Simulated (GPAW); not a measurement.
Runs of GPAW 26.7.0 on BaTiO3. Symmetry: P4mm, No. 99, tetragonal system. Conventional cell: a = 4.000 Å, b = 4.000 Å, c = 4.018 Å, α = 90.00°, β = 90.00°, γ = 90.00°. Around Ba (site symmetry 4mm) lie 12 O at 2.79 to 2.88 Å. Ti (site symmetry 4mm) is surrounded by 6 O at 1.89 to 2.13 Å. O (site symmetry 2mm) has 2 Ti at 2.00 Å as nearest neighbours. Around O (site symmetry 4mm) lie 2 Ti at 1.89 to 2.13 Å. 

```tsv
task	level	potentials or basis	U	cell	k mesh	cutoff (eV)	smearing	older calculator (legacy_gpaw)	optimizer	fmax	max steps	kernel	mesh quality	gap on the mesh (eV)	pressure (GPa)	relaxed volume (Å³/atom)	largest force (eV/Å)
relaxation of cell and atoms	revPBE+D3(BJ)	the program's PAW data sets (release 1.2.1) made for this functional, pw	-	relaxed	4 × 4 × 4	800	fermi-dirac 0.05 eV	-	BFGS	0.02 eV/Å	40	-	coarse	1.85	-0.1	13.07	0.02
relaxation of cell and atoms	SCAN+D3(BJ)	GPAW PAW data sets (gpaw-data 1.2.1), pw	-	relaxed	4 × 4 × 4	800	fermi-dirac 0.05 eV	-	BFGS	0.05 eV/Å	40	-	coarse	(a)	0.0	12.93	-
single point	PBE	GPAW PAW data sets (gpaw-data 1.2.1), pw	-	as given	7 × 7 × 7	800	fermi-dirac 0.05 eV	-	-	-	-	-	not flagged	1.91	(c)	-	(d)
eps q	LDA+U	the program's PAW data sets (release 1.2.1) made for this functional, pw	Ti d U = 1 eV	as given	6 × 6 × 6	600	fermi-dirac 0.001 eV	-	-	-	-	RPA	not flagged	1.85	-	-	-
relaxation of cell and atoms	r2SCAN+D4	GPAW PAW data sets (gpaw-data 1.2.1), pw	-	relaxed	4 × 4 × 4	800	fermi-dirac 0.05 eV	-	BFGS	0.02 eV/Å	60	-	coarse	2.21	-0.1	13.01	0.01
band structure	PBE+U	GPAW PAW data sets (gpaw-data 1.2.1), pw	Ti d U = 4.5 eV	as given	4 × 4 × 4	800	fermi-dirac 0.05 eV	-	-	-	-	-	coarse	2.46	(b)	-	0.41
relaxation of cell and atoms	PBE+D4	GPAW PAW data sets (gpaw-data 1.2.1), pw	-	relaxed	4 × 4 × 4	800	fermi-dirac 0.05 eV	-	FIRE	0.02 eV/Å	40	-	coarse	1.83	0.1	13.12	0.02
```

Alike in all rows: no spin polarisation.

Task: Estimate the missing entries.

Result: (a) 2.24; (b) 5.8; (c) 3.8; (d) 0.25.

Caveats: spin-orbit coupling is left out, which moves the levels of the heavy elements; the real-space grid changes only in steps as the cell moves (some runs); the PAW data sets were made with another functional, which shifts forces and pressure a little (some runs); the forces don't sum to zero, a sign of grid noise (some runs); an odd mesh through Γ misses points on the zone boundary, where band edges often lie (some runs); response on these states lacks terms of the Hamiltonian (some runs).

A k mesh can miss the band edges, and the runs leave out spin-orbit coupling on Ba.

Not every run made on this cell is shown here.

Timing: 7 timed runs behind this (inputs of 5 atoms) took 87 s to 30 min of wall time each (median 5.8 min), on one thread of various AMD EPYC, Arm Neoverse and Intel Xeon processors. Of these: PBE single point, 87 s; PBE+U band structure, 2.6 min; PBE+D4 cell relaxation, 5.1 min; revPBE+D3(BJ) cell relaxation, 5.8 min; SCAN+D3(BJ) cell relaxation, 30 min; r2SCAN+D4 cell relaxation, 30 min. This isn't a like-for-like benchmark. The hosts were shared with other jobs.
